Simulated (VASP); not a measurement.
# SnS (Fm-3m) in VASP: convergence with k mesh

Aim: find how far k mesh must go before the results for SnS settle, at r2SCAN. This setting moves, with any that are tied to it; all else stays.

Program: VASP 6.6.1. These are calculated values, not measurements. Logs are shortened: lines on timing, memory, paths and dates and some standing lists are left out, and cuts for length are marked.

**1. The structure**

It takes space group Fm-3m (No. 225, cubic). Conventional cell: a = 5.800 Å, b = 5.800 Å, c = 5.800 Å, α = 90.00°, β = 90.00°, γ = 90.00°. Sn (site symmetry m-3m) is surrounded by 6 S at 2.90 Å. S (site symmetry m-3m) has 6 Sn at 2.90 Å as nearest neighbours.

Measurements of this composition are mostly on another form, of space group No. 62.

**2. With k mesh 2 × 2 × 2**

Contents of INCAR:

```
PREC = Accurate
ENCUT = 520
EDIFF = 1E-7
ISMEAR = 0
SIGMA = 0.02
LREAL = F
LASPH = T
NELM = 60
ALGO = Normal
ISIF = 2
LWAVE = F
LCHARG = F
METAGGA = R2SCAN
LMIXTAU = T
```

Contents of KPOINTS:

```
regular mesh
0
Gamma
  2 2 2
```

Contents of POSCAR:

```
SnS
1.0
    0.0000000000      2.9000000000      2.9000000000
    2.9000000000      0.0000000000      2.9000000000
    2.9000000000      2.9000000000      0.0000000000
Sn S
1 1
Direct
    0.5000000000      0.5000000000      0.5000000000
    0.0000000000      0.0000000000      0.0000000000
```

Potentials or basis: VASP PAW PBE potentials, release 64 (Sn_d, S).

Run with:

```console
cat potpaw_PBE.64/Sn_d/POTCAR potpaw_PBE.64/S/POTCAR > POTCAR
mpirun -np 1 vasp_std > vasp.out
```

Run time: 21 s. Hardware: 1 thread of Intel Xeon Platinum 8488C (Sapphire Rapids), shared host; peak memory 0.18 GiB.

Results:

```yaml
Free_energy: -32.4051 eV
Pressure: -4.2 GPa
Band_gap_on_the_k_mesh: 0.59 eV, direct
```

**3. With k mesh 3 × 3 × 3**

INCAR is that of step 2.

Contents of KPOINTS:

```
regular mesh
0
Gamma
  3 3 3
```

POSCAR is that of step 2.

Potentials or basis: VASP PAW PBE potentials, release 64 (Sn_d, S).

Run with:

```console
cat potpaw_PBE.64/Sn_d/POTCAR potpaw_PBE.64/S/POTCAR > POTCAR
mpirun -np 1 vasp_std > vasp.out
```

It took 16 s on 1 thread of Intel Xeon Platinum 8488C (Sapphire Rapids), shared host; peak memory 0.18 GiB.

Results:

```yaml
Free_energy: -33.7451 eV
Pressure: -1.5 GPa
```

**4. With k mesh 4 × 4 × 4**

INCAR is that of step 3.

Contents of KPOINTS:

```
regular mesh
0
Gamma
  4 4 4
```

POSCAR is that of step 3.

Run with:

```console
cat potpaw_PBE.64/Sn_d/POTCAR potpaw_PBE.64/S/POTCAR > POTCAR
mpirun -np 1 vasp_std > vasp.out
```

Wall time 22 s (1 thread of Intel Xeon Platinum 8488C (Sapphire Rapids), shared host); peak memory 0.18 GiB.

Results:

```yaml
Free_energy: -33.5614 eV
Pressure: -1.4 GPa
Band_gap_on_the_k_mesh: 0.52 eV, direct
```

**5. With k mesh 5 × 5 × 5**

INCAR is that of step 4.

Contents of KPOINTS:

```
regular mesh
0
Gamma
  5 5 5
```

POSCAR is that of step 4.

Run with:

```console
cat potpaw_PBE.64/Sn_d/POTCAR potpaw_PBE.64/S/POTCAR > POTCAR
mpirun -np 1 vasp_std > vasp.out
```

Run time: 25 s. Hardware: 1 thread of Intel Xeon Platinum 8488C (Sapphire Rapids), shared host; peak memory 0.18 GiB.

What came out:

```
Free energy : -33.5609 eV
Pressure    : 0.0 GPa
```

**6. With k mesh 6 × 6 × 6**

INCAR is that of step 5.

Contents of KPOINTS:

```
regular mesh
0
Gamma
  6 6 6
```

POSCAR is that of step 5.

Potentials or basis: VASP PAW PBE potentials, release 64 (Sn_d, S).

Run with:

```console
cat potpaw_PBE.64/Sn_d/POTCAR potpaw_PBE.64/S/POTCAR > POTCAR
mpirun -np 1 vasp_std > vasp.out
```

Wall time 33 s (1 thread of Intel Xeon Platinum 8488C (Sapphire Rapids), shared host); peak memory 0.18 GiB.

What came out:

| Property | Result |
| --- | --- |
| Free energy | -33.5468 eV |
| Pressure | -0.2 GPa |
| Band gap on the k mesh | 0.53 eV, direct |

**7. With k mesh 7 × 7 × 7**

INCAR is that of step 6.

Contents of KPOINTS:

```
regular mesh
0
Gamma
  7 7 7
```

POSCAR is that of step 6.

Run with:

```console
cat potpaw_PBE.64/Sn_d/POTCAR potpaw_PBE.64/S/POTCAR > POTCAR
mpirun -np 1 vasp_std > vasp.out
```

It took 42 s on 1 thread of Intel Xeon Platinum 8488C (Sapphire Rapids), shared host; peak memory 0.18 GiB.

What came out:

| Property | Result |
| --- | --- |
| Free energy | -33.5374 eV |
| Pressure | 0.2 GPa |

**8. With k mesh 9 × 9 × 9**

INCAR is that of step 7.

Contents of KPOINTS:

```
regular mesh
0
Gamma
  9 9 9
```

POSCAR is that of step 7.

Run with:

```console
cat potpaw_PBE.64/Sn_d/POTCAR potpaw_PBE.64/S/POTCAR > POTCAR
mpirun -np 1 vasp_std > vasp.out
```

It took 71 s on 1 thread of Intel Xeon Platinum 8488C (Sapphire Rapids), shared host; peak memory 0.19 GiB.

What came out:

```
Free energy : -33.5327 eV
Pressure    : 0.3 GPa
```

**9. With k mesh 11 × 11 × 11**

INCAR is that of step 8.

Contents of KPOINTS:

```
regular mesh
0
Gamma
  11 11 11
```

POSCAR is that of step 8.

Potentials or basis: VASP PAW PBE potentials, release 64 (Sn_d, S).

Run with:

```console
cat potpaw_PBE.64/Sn_d/POTCAR potpaw_PBE.64/S/POTCAR > POTCAR
mpirun -np 1 vasp_std > vasp.out
```

It took 1.9 min on 1 thread of Intel Xeon Platinum 8488C (Sapphire Rapids), shared host; peak memory 0.2 GiB.

Results:

```yaml
Free_energy: -33.5309 eV
Pressure: 0.3 GPa
```

**10. With k mesh 13 × 13 × 13**

INCAR is that of step 9.

Contents of KPOINTS:

```
regular mesh
0
Gamma
  13 13 13
```

POSCAR is that of step 9.

Potentials or basis: VASP PAW PBE potentials, release 64 (Sn_d, S).

Run with:

```console
cat potpaw_PBE.64/Sn_d/POTCAR potpaw_PBE.64/S/POTCAR > POTCAR
mpirun -np 1 vasp_std > vasp.out
```

OUTCAR:

```text
PREC = Accurate
   ENCUT = 520
   EDIFF = 1E-7
   ISMEAR = 0
   LREAL = F
   LASPH = T
   NELM = 60
   ISIF = 2
   METAGGA = R2SCAN

 ion  position               nearest neighbor table
   1  0.500  0.500  0.500-   2 2.90   2 2.90   2 2.90   2 2.90   2 2.90   2 2.90
   2  0.000  0.000  0.000-   1 2.90   1 2.90   1 2.90   1 2.90   1 2.90   1 2.90

  LATTYP: Found a face centered cubic cell.
 ALAT       =     5.8000000000

  Lattice vectors:

 A1 = (   0.0000000000,   2.9000000000,   2.9000000000)
 A2 = (   2.9000000000,   0.0000000000,   2.9000000000)
 A3 = (   2.9000000000,   2.9000000000,   0.0000000000)

Analysis of symmetry for initial positions (statically):
=====================================================================
 Subroutine PRICEL returns:
 Original cell was already a primitive cell.

 Routine SETGRP: Setting up the symmetry group for a
 face centered cubic supercell.

 Subroutine GETGRP returns: Found 48 space group operations
 (whereof 48 operations were pure point group operations)
 out of a pool of 48 trial point group operations.

The static configuration has the point symmetry O_h .

Analysis of symmetry for dynamics (positions and initial velocities):
=====================================================================
 Subroutine PRICEL returns:
 Original cell was already a primitive cell.

 Routine SETGRP: Setting up the symmetry group for a
 face centered cubic supercell.

 Subroutine GETGRP returns: Found 48 space group operations
 (whereof 48 operations were pure point group operations)
 out of a pool of 48 trial point group operations.

The dynamic configuration has the point symmetry O_h .

 Subroutine INISYM returns: Found 48 space group operations
 (whereof 48 operations are pure point group operations),
 and found     1 'primitive' translations

----------------------------------------------------------------------------------------

                                     Primitive cell

  volume of cell :      48.7780

  direct lattice vectors                    reciprocal lattice vectors
     0.000000000  2.900000000  2.900000000    -0.172413793  0.172413793  0.172413793
     2.900000000  0.000000000  2.900000000     0.172413793 -0.172413793  0.172413793
     2.900000000  2.900000000  0.000000000     0.172413793  0.172413793 -0.172413793

  length of vectors
     4.101219331  4.101219331  4.101219331     0.298629450  0.298629450  0.298629450

[... 81 lines left out ...]
   LREAL  =      F    real-space projection
   EDIFFG = 0.1E-05   stopping-criterion for IOM
   NSW    =      0    number of steps for IOM
   IBRION =     -1    ionic relax: 0-MD 1-quasi-New 2-CG
   NFREE  =      0    steps in history (QN), initial steepest desc. (CG)
   ISIF   =      2    stress and relaxation
   ISYM   =      2    0-nonsym 1-usesym 2-fastsym
   POTIM  = 0.5000    time-step for ionic-motion
   TEBEG  =    0.0;   TEEND  =   0.0 temperature during run
   PSTRESS=    0.0 pullay stress
   NELECT =      20.0000    total number of electrons
   NUPDOWN=      -1.0000    fix difference up-down
   EMIN   =  10.00;   EMAX   =-10.00  energy-range for DOS
   EFERMI =   0.00;   METHOD = LEGACY
   ISMEAR =     0;   SIGMA  =   0.02  broadening in eV -4-tet -1-fermi 0-gaus
   EFERMI_NEDOS =   21; number of points for ismear=-14 and -15
   IALGO  =     38    algorithm
   IMIX   =      4    mixing-type and parameters
     AMIX     =   0.40;   BMIX     =  1.00
     AMIX_MAG =   1.60;   BMIX_MAG =  1.00
  volume/ion in A,a.u.               =      24.39       164.59
  Fermi-wavevector in a.u.,A,eV,Ry     =   1.216214  2.298312 20.125434  1.479178
  Thomas-Fermi vector in A             =   2.351576
   LORBIT       =      0    0 simple, 1 ext, 2 COOP (PROOUT), +10 PAW based schemes
   METAGGA = R2SCAN    functional components
   LHFCALC =     F    Hartree Fock is set to
   AEXX    =    0.0000 exact exchange contribution
   IVDW    =     0    specifies the selected vdW correction
   LEPSILON=     F    determine dielectric tensor
   LRPA    =     F    only Hartree local field effects (RPA)
 non-spin polarized calculation
 Gauss-broadening in eV      SIGMA  =   0.02
  energy-cutoff  :      520.00
  volume of cell :       48.78
 maximum number of plane-waves:      1363
   NGX = 15   NGY = 15   NGZ = 15

 number of electron      19.9999995 magnetization

 Free energy of the ion-electron system (eV)
  ---------------------------------------------------
  ext. energy  EPLUGINS =         0.00000000
  ---------------------------------------------------
  free energy    TOTEN  =       -33.53009423 eV

  energy without entropy =      -33.53009423  energy(sigma->0) =      -33.53009423

 E-fermi :   6.7765     XC(G=0): -10.4491

 val. band max:        6.6935369679   @ k =   0.4615   0.0000   0.0000
 cond. band min:       7.1238451691   @ k =  -0.4615   0.0769   0.0000
 fundamental gap:      0.4303082012
 Fermi energy:         6.7764791269

 k-point     1 :       0.0000    0.0000    0.0000
  band No.  band energies     occupation
      1     -15.8147      2.00000
      2     -15.8147      2.00000
      3     -15.8147      2.00000
      4     -15.8109      2.00000
      5     -15.8109      2.00000
      6      -8.1727      2.00000
      7       1.7583      2.00000
      8       3.7137      2.00000
      9       3.7137      2.00000
     10       3.7137      2.00000
     11      11.6577      0.00000
     12      11.6577      0.00000
     13      11.6577      0.00000
     14      12.8729      0.00000
[... 377 lines left out ...]
      1     -15.8295      2.00000
      2     -15.8171      2.00000
      3     -15.8110      2.00000
      4     -15.7989      2.00000
      5     -15.7930      2.00000
      6      -7.0415      2.00000
      7      -1.5575      2.00000
      8       3.0243      2.00000
      9       3.3660      2.00000
     10       5.3347      2.00000
     11       8.2175      0.00000
     12       9.2606      0.00000
     13       9.9510      0.00000
     14      13.4584      0.00000

 [... further k-points ...]

------------------------ aborting loop because EDIFF is reached ----------------------------------------

  FORCE on cell =-STRESS in cart. coord.  units (eV):
  Direction    XX          YY          ZZ          XY          YZ          ZX
  --------------------------------------------------------------------------------------
  -------------------------------------------------------------------------------------
  Total        0.1074698      0.1074698      0.1074698      0.0000000     -0.0000000      0.0000000
  in kB        3.5299875      3.5299875      3.5299875      0.0000000     -0.0000000      0.0000000
  external PRESSURE =       3.5299875 kB  Pullay stress =       0.0000000 kB

 VOLUME and BASIS-vectors are now :
 -----------------------------------------------------------------------------
  energy-cutoff  :      520.00
  volume of cell :       48.78
      direct lattice vectors                 reciprocal lattice vectors
     0.000000000  2.900000000  2.900000000    -0.172413793  0.172413793  0.172413793
     2.900000000  0.000000000  2.900000000     0.172413793 -0.172413793  0.172413793
     2.900000000  2.900000000  0.000000000     0.172413793  0.172413793 -0.172413793

 POSITION                                       TOTAL-FORCE (eV/Angst)
 -----------------------------------------------------------------------------------
      2.90000      2.90000      2.90000        -0.000000     -0.000000     -0.000000
      0.00000      0.00000      0.00000         0.000000      0.000000      0.000000
 -----------------------------------------------------------------------------------
    total drift:                                0.000000     -0.000000      0.000000

  FREE ENERGIE OF THE ION-ELECTRON SYSTEM (eV)
  ---------------------------------------------------
  free  energy   TOTEN  =       -33.5300942285 eV

  energy  without entropy=      -33.5300942285  energy(sigma->0) =      -33.53009423
```

Run time: 2.1 min. Hardware: 1 thread of Intel Xeon Platinum 8488C (Sapphire Rapids), shared host; peak memory 0.22 GiB.

What came out:

```yaml
Free_energy: -33.5301 eV
Pressure: 0.4 GPa
```

**11. The series at a glance**

| k mesh | energy less the tightest run, at zero smearing (meV/atom) | pressure (GPa) | SCF cycles | CPU time (s) | peak memory (GiB) |
| --- | --- | --- | --- | --- | --- |
| 2 × 2 × 2 | 562.50 | -4.15 | 29 | 21 | 0.18 |
| 3 × 3 × 3 | -107.52 | -1.45 | 19 | 15 | 0.18 |
| 4 × 4 × 4 | -15.66 | -1.38 | 20 | 21 | 0.18 |
| 5 × 5 × 5 | -15.42 | -0.01 | 20 | 24 | 0.18 |
| 6 × 6 × 6 | -8.35 | -0.18 | 19 | 32 | 0.18 |
| 7 × 7 × 7 | -3.66 | 0.23 | 19 | 41 | 0.18 |
| 9 × 9 × 9 | -1.29 | 0.30 | 19 | 70 | 0.19 |
| 11 × 11 × 11 | -0.41 | 0.34 | 19 | 110 | 0.2 |
| 13 × 13 × 13 | 0.00 | 0.35 | 19 | 120 | 0.22 |

Against the tightest run, the energy stays within 1 meV/atom from 11 × 11 × 11 on; the pressure stays within 0.1 GPa from 9 × 9 × 9 on. Meshes of other sizes hit other points, so gaps and Fermi surfaces needn't settle smoothly. The tightest run that finished is the yardstick and may itself not be fully converged.

Caveats: the PAW data sets were made with another functional, which shifts forces and pressure a little.
